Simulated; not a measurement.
A crystal relaxed with r2SCAN+rVV10 in a plane-wave code has space group Pnma (No. 62) and a = 8.572 Å, b = 4.174 Å, c = 10.359 Å.

```
atom  site       x       y       z
  Bi    4c  0.8698  0.2500  0.8769
  Xx    4c  0.8410  0.7500  0.0481
   I    4c  0.9908  0.2500  0.3285
```

r2SCAN gives an indirect gap of 2.10 eV, from Γ–Z (0.83 of the way from Γ) to k = (0.271, 0, 0.424); the least direct gap is 2.13 eV at k = (0.271, 0, 0.424). With HSE06 the valence top lies at Γ–Z (0.83 of the way from Γ) and the conduction bottom at k = (0.271, 0, 0.424), 2.48 eV higher; the smallest vertical gap, at k = (0.271, 0, 0.424), is 2.52 eV. Meshes: r2SCAN 4×6×4, HSE06 2×4×2. r2SCAN's ε∞ is 6.9, 10.7 and 8.3 along x, y and z.

Q: Which element is Xx?
A. O
B. S
C. Se
D. Te

A: B. Xx is S: BiSI (Pnma) from a database of computed structures. Bi has 3 S at 2.60–2.75 Å and 2 I at 3.21 Å; S has 3 Bi at 2.60–2.75 Å; I has 2 Bi at 3.21 Å.

Spin-unpolarised throughout; all numbers are computed.

Spin-orbit coupling is left out; in compounds of Pb, Bi, Tl or Hg it can lower a gap by up to about 1 eV, split its edges or invert the bands.

Where an edge lies off the special points, it is a point of the mesh or the k point where a search put PBE's edge or least direct gap, reused for the other functionals, whose own edges may lie a little apart.

Coordinates of k points refer to the reciprocal vectors of the primitive cell of the runs.

The meshes of the hybrids are coarse, so their gaps aren't converged to the digits shown.

For a response run the program warns that the ground state's bands aren't all converged, so ε∞ carries an extra error.

Time and hardware: 7 timed runs behind this (inputs of 12 atoms) needed 7.1 s to 3.1 min of wall time each (median 23 s), on one NVIDIA H100 GPU, with 2 threads of AMD EPYC 7R13 (Zen 3). For example: r2SCAN single point, 7.1 s; PBE band structure, 11 s; r2SCAN+rVV10 relaxation, 23 s; HSE06 single point, 83 s. The times give a sense of scale, and aren't a controlled comparison. The hosts were shared, and the program was a development build.
